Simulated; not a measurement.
# NiBr2: trial inputs

The task: vary one input for NiBr2 at random, run each variation, and where one fails, undo its changes one group at a time.

Program: an electronic-structure code. Level of theory: DFT PBE, scalar-relativistic, plane waves, PAW for the reference; the trials change it, as their inputs show. These are calculated values, not measurements.

2 further runs of the same task are left out: 2 set aside as unsound or not needed.

**1. The system as given**

Symmetry: R-3m, No. 166, trigonal system. The conventional cell has a = 3.666 Å, b = 3.666 Å, c = 19.607 Å, α = 90.00°, β = 90.00°, γ = 120.00°. Ni (site symmetry -3m) has 6 Br at 2.55 Å as nearest neighbours. Br (site symmetry 3m) has 3 Ni at 2.55 Å as nearest neighbours.

Structure file:

```
Ni Br
1.0
     1.83286    1.05820    6.53577
    -1.83286    1.05820    6.53577
     0.00000   -2.11640    6.53577
Ni Br
1 2
Direct
  0.00000 0.00000 0.00000
  0.26111 0.26111 0.26111
  0.73889 0.73889 0.73889
```

The structure comes from the Materials Project (structure only); it is used as listed.

**2. Reference input and run**

The input, input.yaml:

```yaml
crystal:
  lattice:
    - [1.8328565302, 1.0582002111, 6.5357742117]
    - [-1.8328565302, 1.0582002111, 6.5357742117]
    - [0.0, -2.1164004221, 6.5357742117]
  atoms:
    - { symbol: Ni, position: [0.0, 0.0, 0.0], spin: 2.0 }
    - { symbol: Br, position: [0.26110778, 0.26110778, 0.26110778] }
    - { symbol: Br, position: [0.73889222, 0.73889222, 0.73889222] }
basis:
  ecutwfc: 420
kpoints:
  mp_grid: { grid: [6, 6, 6] }
hamiltonian:
  xc: pbe
scf:
  occupations: { method: gaussian, width: 0.1 }
  lower_state_search: "off"
output:
  forces: true
  stress: true
  eigenvalues: true
  populations: true
magnetization:
  spin_polarized: true
```

Started as:

```sh
$ dft run input.yaml --threads 1 --pin off --max-ram 1331MiB --backend cpu --events-out ev --progress --plain --runs-dir out
```

Output, shortened:

```text
Warning: RAYON_NUM_THREADS=1 ignored (pool sized by the plan → 1); use --threads N
[...]
Pseudopotentials: kind: paw
Pseudopotential: Ni, paw, valence charge 18, recommended cutoff 420 eV (normal), Ni.paw
Pseudopotential: Br, paw, valence charge 7, recommended cutoff 420 eV (normal), Br.paw
Functional definition: PBE
[...]
Crystal: 3 atoms, lattice volume = 76.058 Å³
Basis set: ecut = 420 eV, 1491 PW (Γ), FFT grids on a1−a3, a2−a3, a3, exchange–correlation on 50×50×96 points (8 copies of the dense FFT grid, shifted against one another)
Bands: 21, of which v1, the nominal top of the filled ones, is band 16 counted from 1 (15 counted from 0)
Symmetry: 12 space group operations
Space group: R-3m (ITA 166), of the structure as read, at distance tolerance 4.2e-5 Å
Magnetic group: BNS 166.97 (UNI 1327), of the structure as read, at distance tolerance 4.2e-5 Å
k-points: 32 of 216
[...]
Starting moments: Σ|m| = 2 μB on 1 of 3 sites
[...]
SCF iter   1: F=—  HF=-11409.828979 eV  |F-HF|=—  |Δ(HF+E_count)|=         —  Δρ=1.78e-1 (↑1.64e-2 ↓1.78e-1)  dr2=2.76e1  dr2_m=5.40e0  M=0.733 μB ∫|m|=0.756 μB  β_m=0.30  ethr=3.10e-3  ⟨swp⟩=5.8  Hψ=6395  notcnv=0
[...]
spin=Collinear: Kerker preconditioning applied to the charge; magnetization (m = ρ↑ − ρ↓) channel mixes plain (no charge-response kernel on spin).
[...]
spin=Collinear: Resta preconditioning applied to the charge; magnetization (m = ρ↑ − ρ↓) channel mixes plain (no charge-response kernel on spin).
[...]
SCF iter  12: F=-11407.261148 eV  HF=-11407.261148 eV  |F-HF|=1.02e-8  |Δ(HF+E_count)|=   3.52e-7  Δρ=1.37e-6 (↑9.49e-7 ↓1.37e-6)  dr2=3.66e-9  dr2_m=1.30e-10  M=2.000 μB ∫|m|=2.064 μB  ethr=3.13e-10  ⟨swp⟩=7.5  Hψ=7483  notcnv=0
[...]
SCF converged after 12 iterations
Magnetization: 2.0000 μB (17.0000 up, 15.0000 down)
Absolute magnetization: 2.0616 μB (∫|ρ↑−ρ↓|, with the PAW one-centre terms)
Spin contamination: 0.0031 ħ² per cell (⟨S²⟩ above its minimum at these occupations)
Per-site moments (μB) at R_I (Å): [(1.4072624600597556, 1.0504287023766403), (0.21839351367728868, 1.0504287023766403), (0.21839351367728846, 1.0504287023766403)]
Free energy (F): -11407.261148 eV
[...]
E sigma→0 (E₀):  -11407.261148 eV
Fermi energy:    5.246422 eV
[...]
--- Forces (eV/Å), atoms counted from 1 ---
  atom   1  Ni     0.00000000     0.00000000     0.00000000
  atom   2  Br     0.00000000     0.00000000     0.05615056
  atom   3  Br     0.00000000    -0.00000000    -0.05615056
[...]
--- Stress (GPa, compression-positive) ---
        0.583890       0.000000       0.000000
        0.000000       0.583890      -0.000000
        0.000000      -0.000000       0.119559
  P = ⅓ Tr σ = 0.4291 GPa (4.291 kbar)
--- Band table (eV; the first three rows and the last of 64) ---
  k-point 0 ↑: bands = ["-99.1019", "-59.4929", "-59.4822", "-59.4822", "-10.6623", "-9.8499", "-0.2105", "1.0277", "1.0277", "2.8527", "2.8527", "3.2274", "3.4552", "3.6368", "3.6368", "4.8045", "4.8045", "8.5462", "10.2000", "13.0219", "13.0219"]
[...]
--- Löwdin populations: 3 sites ---
  site symbol       q [e]    m [muB]
     0     Ni     17.2159     1.3424
     1     Br      7.2993     0.3335
     2     Br      7.2993     0.3335
  spilling = 0.005796 (of n_electrons = 32.000000)
```

Wall time 17 s (1 thread of an x86-64 CPU, shared host); peak memory 0.4 GiB.

Per atom:

```tsv
atom	moment in the atom's sphere (μB)	Löwdin electrons
Ni1	1.41	17.22
Br2	0.22	7.30
Br3	0.22	7.30
```

The Löwdin counts miss 0.19 of the 32 electrons, which the atomic orbitals do not span, so they are no charges.

Read-out: -3802.4204 eV/atom at zero smearing, pressure 0.43 GPa, largest force 0.056 eV/Å and a gap of 0.83 eV on the mesh. Site moments in spheres: Ni +1.41, Br +0.22 (×2) μB; cell moment 2.00 μB.

The inputs are trials, many of them unsound on purpose. Their numbers show the effect of the settings and aren't properties of the material. Energies are extrapolated to zero smearing. Many trials also carry a cap on SCF cycles, which stays when other changes are undone.

**3. Trial 1**

The input, input.yaml:

```yaml
crystal:
  lattice:
    - [1.8328565302, 1.0582002111, 6.5357742117]
    - [-1.8328565302, 1.0582002111, 6.5357742117]
    - [0.0, -2.1164004221, 6.5357742117]
  atoms:
    - { symbol: Ni, position: [0.619, 0.322, 0.019], spin: 1.55 }
    - { symbol: Br, position: [0.88010778, 0.58310778, 0.28010778], spin: 0.24 }
    - { symbol: Br, position: [1.35789222, 1.06089222, 0.75789222], spin: 0.24 }
basis:
  ecutwfc: "22 Ha"
kpoints:
  mp_grid: { kspacing: 1.0 }
hamiltonian:
  xc: lda
scf:
  occupations: { method: fermi_dirac, width: "3000 K" }
  lower_state_search: "off"
  n_extra_bands: 2
  max_iter: 100
output:
  forces: true
  stress: true
  eigenvalues: true
  populations: true
magnetization:
  spin_polarized: true
spin: 2
```

Started as:

```sh
$ dft run input.yaml --threads 1 --pin off --max-ram 1331MiB --backend cpu --events-out ev --progress --plain --runs-dir out
```

Output:

```text
Error: YAML parse error: error: line 28 column 1: unknown field `spin`, expected one of crystal, accuracy, basis, kpoints, hamiltonian, magnetization, projection, total_charge, correlation, batch, efield, external_charges, scf, relax, neb, saddle, md, ramp, phonons, dielectric, real_time, elastic, magnetic_configurations, gw, evaluate, workflow, output, checkpoint, execution
  --> <input>:28:1
   |
26 | magnetization:
27 |   spin_polarized: true
28 | spin: 2
   | ^ unknown field `spin`, expected one of crystal, accuracy, basis, kpoints, hamiltonian, magnetization, projection, total_charge, correlation, batch, efield, external_charges, scf, relax, neb, saddle, md, ramp, phonons, dielectric, real_time, elastic, magnetic_configurations, gw, evaluate, workflow, output, checkpoint, execution
```

Wall time 0.03 s (1 thread, shared host); peak memory 0.05 GiB.

The program refuses the input.

**4. Trial 1, without the unknown key**

Edit input.yaml of step 3 so:

```diff
@@ -27,2 +27 @@
   spin_polarized: true
-spin: 2
```

Started as:

```sh
$ dft run input.yaml --threads 1 --pin off --max-ram 1331MiB --backend cpu --events-out ev --progress --plain --runs-dir out
```

Output:

```text
Warning: the band count 18 (scf.n_extra_bands) hosts the net moment |M| = 2.0300 μB (N_el = 32) but caps the reachable moment at 2·n_bands − N_el = 4.0000 μB, below the 22 bands that the automatic rule leaves for it — a moment growing past the seed, or the majority channel's smearing tail, pins there with fewer empty majority states than that count leaves; raise or omit scf.n_extra_bands unless the cap is intended
Warning: RAYON_NUM_THREADS=1 ignored (pool sized by the plan → 1); use --threads N
basis.fft_grid_basis auto: the FFT boxes are laid along the combinations [[1, 0, -1], [0, 1, -1], [0, 0, 1]] of the cell's own vectors, 3.666, 3.666 and 6.870 Å long. The dense box has 30×30×60 points. Along the cell's own vectors, as sized, it would have 60×60×60, 4.00 times as many. Of the 12 symmetry operations that the crystal satisfies within crystal.symmetry.tolerance (time reversal apart; of a slab, those that keep its plane) the dense box along the cell's own vectors carries 12, and the one as laid loses 8 of those. basis.fft_grid_basis: typed keeps the cell's own vectors: state it where this run's energies or levels are differenced outside the engine with another run's, or held beside a run that keeps those vectors.
scf.n_extra_bands = 2 over 16 filled bands (N_el = 32.0): the run solves 18 bands
Engine: dft, x86_64-unknown-linux-gnu
Pseudopotentials: kind: paw
Pseudopotential: Ni, paw, valence charge 18, recommended cutoff 420 eV (normal), Ni.paw
Pseudopotential: Br, paw, valence charge 7, recommended cutoff 420 eV (normal), Br.paw
Functional definition: SPW92
  exchange = slater_x
  correlation = pw_c
Crystal: 3 atoms, lattice volume = 76.058 Å³
Basis set: ecut = 598.650497411736 eV, 2571 PW (Γ), FFT grids on a1−a3, a2−a3, a3
Bands: 18, of which v1, the nominal top of the filled ones, is band 16 counted from 1 (15 counted from 0)
Symmetry: 12 space group operations
Space group: R-3m (ITA 166), of the structure as read, at distance tolerance 4.2e-5 Å
Magnetic group: BNS 166.97 (UNI 1327), of the structure as read, at distance tolerance 4.2e-5 Å
k-points: 6 of 27
Non-local potential: Ni, projectors of the file, l = 0: 3, l = 1: 2, l = 2: 3, l = 3: 1
Non-local potential: Br, projectors of the file, l = 0: 2, l = 1: 2, l = 2: 2
PAW form: soft (Blöchl's): semilocal exchange-correlation on the pseudo side does not see the compensation charge
PAW frozen core: Ni, regenerated for the run's functional, and the local potential with it (the file was generated under x = pbe(κ = 0.804, μ = 0.2195149727645171), c = pbe(β = 0.06672455060314922))
PAW frozen core: Br, regenerated for the run's functional, and the local potential with it (the file was generated under x = pbe(κ = 0.804, μ = 0.2195149727645171), c = pbe(β = 0.06672455060314922))
PAW one-centre angular grid: Ni, 590 points (default); XC on 64 Gauss nodes
PAW one-centre angular grid: Br, 110 points (default); XC on 64 Gauss nodes
Initial density: superposition of atomic densities (chi_scale 0.1, normalization cell, long waves kept (reshape's long-wave potential 0.12 eV rms))
Starting moments: Σ|m| = 2.03 μB on 3 of 3 sites
Initial wavefunctions: pseudopotential atomic-orbital guess
Functional: x = slater, c = lda
SCF iter   1: F=—  HF=-11165.420899 eV  |F-HF|=—  |Δ(HF+E_count)|=         —  Δρ=1.59e-1 (↑2.90e-2 ↓1.59e-1)  dr2=2.86e1  dr2_m=3.29e0  M=0.591 μB ∫|m|=0.633 μB  β_m=0.30  ethr=3.10e-3  ⟨swp⟩=4.0  Hψ=899  notcnv=0
preconditioner: auto → Kerker (q_TF=auto, 2.362 Å⁻¹)  [metal: Δε(μ)=0.052 eV  Ē_g=7.643 eV  σ=0.259 eV  W_gap=0.05  n_scr=22 (ndim 8)  ℏωp=20.9 eV  f_vac=0.135  D(μ)=3.13/eV (n_scr^D=28)]
spin=Collinear: Kerker preconditioning applied to the charge; magnetization (m = ρ↑ − ρ↓) channel mixes plain (no charge-response kernel on spin).
SCF iter   2: F=—  HF=-11162.853832 eV  |F-HF|=—  |Δ(HF+E_count)|=    2.57e0  Δρ=4.54e-2 (↑4.54e-2 ↓3.82e-2)  dr2=2.05e0  dr2_m=1.07e-1  M=1.188 μB ∫|m|=1.209 μB  β_m=0.30  ethr=3.10e-3  ⟨swp⟩=3.4  Hψ=614  notcnv=0
SCF iter   3: F=—  HF=-11162.313816 eV  |F-HF|=—  |Δ(HF+E_count)|=   5.40e-1  Δρ=3.29e-2 (↑1.57e-2 ↓3.29e-2)  dr2=1.90e0  dr2_m=2.94e-1  M=0.954 μB ∫|m|=0.984 μB  β_m=0.30  ethr=3.10e-3  ⟨swp⟩=2.0  Hψ=516  notcnv=0
SCF iter   4: F=—  HF=-11162.053660 eV  |F-HF|=—  |Δ(HF+E_count)|=   2.60e-1  Δρ=2.42e-2 (↑1.23e-2 ↓2.42e-2)  dr2=9.20e-1  dr2_m=5.49e-2  M=1.291 μB ∫|m|=1.305 μB  β_m=0.30  ethr=3.10e-3  ⟨swp⟩=2.4  Hψ=438  notcnv=0
SCF iter   5: F=—  HF=-11161.972663 eV  |F-HF|=—  |Δ(HF+E_count)|=   8.10e-2  Δρ=5.85e-3 (↑5.85e-3 ↓5.43e-3)  dr2=9.59e-2  dr2_m=1.45e-2  M=1.172 μB ∫|m|=1.194 μB  β_m=0.30  ethr=2.87e-3  ⟨swp⟩=1.0  Hψ=296  notcnv=0
Mixer restart at iter 5: flushing history
spin-set hold released at iteration 5 (site moments contracting): the magnetisation degrees of freedom join the quasi-Newton model from the next iteration; the mixer history was flushed
SCF iter   6: F=—  HF=-11161.971877 eV  |F-HF|=—  |Δ(HF+E_count)|=   7.86e-4  Δρ=4.51e-3 (↑4.51e-3 ↓4.21e-3)  dr2=7.62e-2  dr2_m=7.53e-3  M=1.175 μB ∫|m|=1.198 μB  β_m=0.65  ethr=3.00e-4  ⟨swp⟩=1.0  Hψ=232  notcnv=0
SCF iter   7: F=—  HF=-11161.962317 eV  |F-HF|=—  |Δ(HF+E_count)|=   9.56e-3  Δρ=4.54e-3 (↑2.71e-3 ↓4.54e-3)  dr2=5.33e-2  dr2_m=7.32e-4  M=1.164 μB ∫|m|=1.192 μB  β_m=0.59  ethr=2.38e-4  ⟨swp⟩=2.0  Hψ=326  notcnv=0
SCF iter   8: F=—  HF=-11161.959043 eV  |F-HF|=—  |Δ(HF+E_count)|=   3.27e-3  Δρ=1.51e-3 (↑1.04e-3 ↓1.51e-3)  dr2=1.35e-2  dr2_m=5.97e-4  M=1.190 μB ∫|m|=1.216 μB  β_m=0.79  ethr=1.67e-4  ⟨swp⟩=2.0  Hψ=257  notcnv=0
SCF iter   9: F=—  HF=-11161.957030 eV  |F-HF|=—  |Δ(HF+E_count)|=   2.01e-3  Δρ=2.19e-3 (↑4.93e-4 ↓2.19e-3)  dr2=3.94e-3  dr2_m=7.89e-4  M=1.215 μB ∫|m|=1.240 μB  β_m=0.90  ethr=4.23e-5  ⟨swp⟩=1.7  Hψ=322  notcnv=0
SCF iter  10: F=—  HF=-11161.957182 eV  |F-HF|=—  |Δ(HF+E_count)|=   1.52e-4  Δρ=2.33e-3 (↑4.59e-4 ↓2.33e-3)  dr2=4.49e-3  dr2_m=6.96e-4  M=1.234 μB ∫|m|=1.261 μB  β_m=0.95  ethr=1.23e-5  ⟨swp⟩=2.0  Hψ=289  notcnv=0
SCF iter  11: F=—  HF=-11161.956712 eV  |F-HF|=—  |Δ(HF+E_count)|=   4.70e-4  Δρ=1.19e-4 (↑1.19e-4 ↓7.58e-5)  dr2=1.17e-5  dr2_m=2.98e-6  M=1.234 μB ∫|m|=1.261 μB  β_m=0.97  ethr=1.23e-5  ⟨swp⟩=2.0  Hψ=272  notcnv=0
SCF iter  12: F=—  HF=-11161.956716 eV  |F-HF|=—  |Δ(HF+E_count)|=   3.69e-6  Δρ=1.35e-4 (↑6.03e-5 ↓1.35e-4)  dr2=5.23e-6  dr2_m=6.10e-6  M=1.237 μB ∫|m|=1.264 μB  β_m=0.98  ethr=3.66e-8  ⟨swp⟩=2.4  Hψ=455  notcnv=0
SCF iter  13: F=—  HF=-11161.956717 eV  |F-HF|=—  |Δ(HF+E_count)|=   1.39e-6  Δρ=8.76e-5 (↑1.88e-5 ↓8.76e-5)  dr2=3.86e-6  dr2_m=1.76e-6  M=1.239 μB ∫|m|=1.266 μB  β_m=0.99  ethr=1.64e-8  ⟨swp⟩=2.7  Hψ=359  notcnv=0
SCF iter  14: F=—  HF=-11161.956717 eV  |F-HF|=—  |Δ(HF+E_count)|=   8.40e-8  Δρ=2.16e-5 (↑9.15e-6 ↓2.16e-5)  dr2=2.82e-7  dr2_m=8.17e-8  M=1.240 μB ∫|m|=1.267 μB  β_m=0.98  ethr=1.21e-8  ⟨swp⟩=1.5  Hψ=251  notcnv=0
SCF iter  15: F=-11161.956717 eV  HF=-11161.956717 eV  |F-HF|=1.31e-10  |Δ(HF+E_count)|=   1.02e-7  Δρ=2.71e-6 (↑2.71e-6 ↓1.94e-6)  dr2=1.69e-8  dr2_m=4.68e-10  M=1.240 μB ∫|m|=1.268 μB  ethr=3.13e-10  ⟨swp⟩=5.8  Hψ=1155  notcnv=0
SCF 1 converged in 15 iterations: F = -11161.956717 eV  dr2 = 1.69e-8
SCF converged after 15 iterations
Magnetization: 1.2404 μB (16.6202 up, 15.3798 down)
Absolute magnetization: 1.2666 μB (∫|ρ↑−ρ↓|, with the PAW one-centre terms)
Spin contamination: 0.0094 ħ² per cell (⟨S²⟩ above its minimum at these occupations)
Per-site moments (μB) at R_I (Å): [(0.9000033724354999, 1.0504287023766403), (0.1264323360100281, 1.0504287023766403), (0.1264323360100285, 1.0504287023766403)]
Free energy (F): -11161.956717 eV
Harris-Foulkes:  -11161.956717 eV  (|F-HF|=1.31e-10)
Internal energy: -11161.367444 eV  (E = F + TS)
E sigma→0 (E₀):  -11161.662081 eV
Entropy (-TS):   -0.589273 eV (-196.424 meV/atom)
Fermi energy:    4.985959 eV
--- Per-component energies (eV) ---
  E_band       = -537.017769
  E_kinetic    = 546.663939
  E_local      = -6805.715896  (includes V_loc(G=0)·N_el)
  E_nonlocal   = 790.248006
  E_hartree    = 2903.129214
  E_xc         = -603.088819
  E_vxc        = -314.207574  (∫ρ·V_xc dr)
  E_paw        = -5890.540048  (= ΣΔE_a)
  E_vpaw       = -560.263458  (= ΣTr[D̂ρ^β])
  E_aug_tail   = 0.000109  (compensation charges beyond the density's cutoff)
  E_ewald      = -2102.911090
  E_core_change = 0.847143  (= ΣΔE_core)
  E_smearing   = -0.589273  (= −TS)
  E_closure    = -0.000000  (closes the sum)
  Σ components = -11161.956717   (vs F -11161.956717, Δ=0.00e0)
--- Forces (eV/Å), atoms counted from 1 ---
  atom   1  Ni     0.00000000     0.00000000     0.00000000
  atom   2  Br     0.00000000     0.00000000     0.69882866
  atom   3  Br     0.00000000    -0.00000000    -0.69882866
  max |Σ_I F_I| component: 1.11e-16 eV/Å
--- Stress (GPa, compression-positive) ---
       -4.700291       0.000000       0.000000
        0.000000      -4.700291      -0.000000
        0.000000      -0.000000      -5.301340
  P = ⅓ Tr σ = -4.9006 GPa (-49.006 kbar)
--- Band table (eV; the first three rows and the last of 12) ---
  k-point 0 ↑: bands = ["-97.7969", "-58.6262", "-58.6151", "-58.6151", "-10.9993", "-10.1961", "-0.5025", "1.2252", "1.2252", "3.0633", "3.0633", "3.1824", "3.3632", "3.3632", "3.3681", "4.9038", "4.9038", "7.9730"]
  k-point 1 ↑: bands = ["-97.7969", "-58.6261", "-58.6160", "-58.6153", "-10.4205", "-10.0008", "-0.2589", "0.3429", "0.9243", "1.2841", "2.1859", "2.3095", "3.0861", "3.4569", "3.5788", "4.3386", "4.6883", "9.4616"]
  k-point 2 ↑: bands = ["-97.7969", "-58.6261", "-58.6160", "-58.6153", "-10.4142", "-10.0074", "-0.2970", "0.1750", "1.1744", "1.2930", "2.1609", "2.3084", "3.0805", "3.4456", "3.5261", "4.5640", "4.7443", "9.0844"]
  k-point 5 ↓: bands = ["-96.7375", "-57.5942", "-57.5934", "-57.5908", "-10.2578", "-9.9026", "-0.2153", "0.4104", "1.5402", "1.8226", "2.3347", "2.5484", "3.7281", "4.0840", "4.2193", "5.0787", "5.4853", "9.2734"]
--- Löwdin populations: 3 sites ---
  site symbol       q [e]    m [muB]
     0     Ni     17.3221     0.8642
     1     Br      7.2421     0.1918
     2     Br      7.2421     0.1918
  spilling = 0.006053 (of n_electrons = 32.000000)
```

It took 7.5 s on 1 thread of an x86-64 CPU, shared host; peak memory 0.36 GiB.

The run converges in 15 SCF iterations on 6 irreducible k-points: pressure -4.90 GPa, largest force 0.699 eV/Å, gap between the k-points 0.15 eV, cell moment 1.24 μB.

**5. Trial 2**

The input, input.yaml:

```yaml
crystal:
  lattice:
    - [1.8328565302, 1.0582002111, 6.5357742117]
    - [-1.8328565302, 1.0582002111, 6.5357742117]
    - [0.0, -2.1164004221, 6.5357742117]
  atoms:
    - { symbol: Ni, position: [0.0, 0.0, 0.0] }
    - { symbol: Br, position: [0.26110778, 0.26110778, 0.26110778] }
    - { symbol: Br, position: [0.73889222, 0.73889222, 0.73889222] }
basis:
  ecutwfc: "15 Ry"
kpoints:
  mp_grid: { kspacing: 0.54 }
hamiltonian:
  xc: r2scan
  pseudopotentials: { kind: nc }
scf:
  occupations: { method: cold, width: "0.1 eV/atom" }
  max_iter: 82
output:
  forces: true
  stress: true
  eigenvalues: true
magnetization:
  magnetic_field: [0, 0, 5]
```

Started as:

```sh
$ dft run input.yaml --threads 1 --pin off --max-ram 1331MiB --backend cpu --events-out ev --progress --plain --runs-dir out
```

Output:

```text
Error: YAML parse error: error: line 18 column 39: unknown unit factor `eV/atom`
  --> <input>:18:39
   |
16 |   pseudopotentials: { kind: nc }
17 | scf:
18 |   occupations: { method: cold, width: "0.1 eV/atom" }
   |                                       ^ unknown unit factor `eV/atom`
19 |   max_iter: 82
20 | output:
   |
```

Run time: 0.02 s. Hardware: 1 thread, shared host; peak memory 0.05 GiB.

The program refuses the input.

**6. Trial 2, with the occupations set back**

Edit input.yaml of step 5 so:

```diff
@@ -17,3 +17,3 @@
 scf:
-  occupations: { method: cold, width: "0.1 eV/atom" }
+  occupations: { method: gaussian, width: 0.1 }
   max_iter: 82
```

Started as:

```sh
$ dft run input.yaml --threads 1 --pin off --max-ram 1331MiB --backend cpu --events-out ev --progress --plain --runs-dir out
```

Output:

```text
Error: inconsistent input (magnetization.spin_polarized): false but per-atom `spin:`, `per_species`, `initial_magnetization`, `magnetic_field`, or `spin_locking` is set
```

Wall time 0.04 s (1 thread, shared host); peak memory 0.05 GiB.

The program refuses the input.

(Continued in part 2 of 2.)
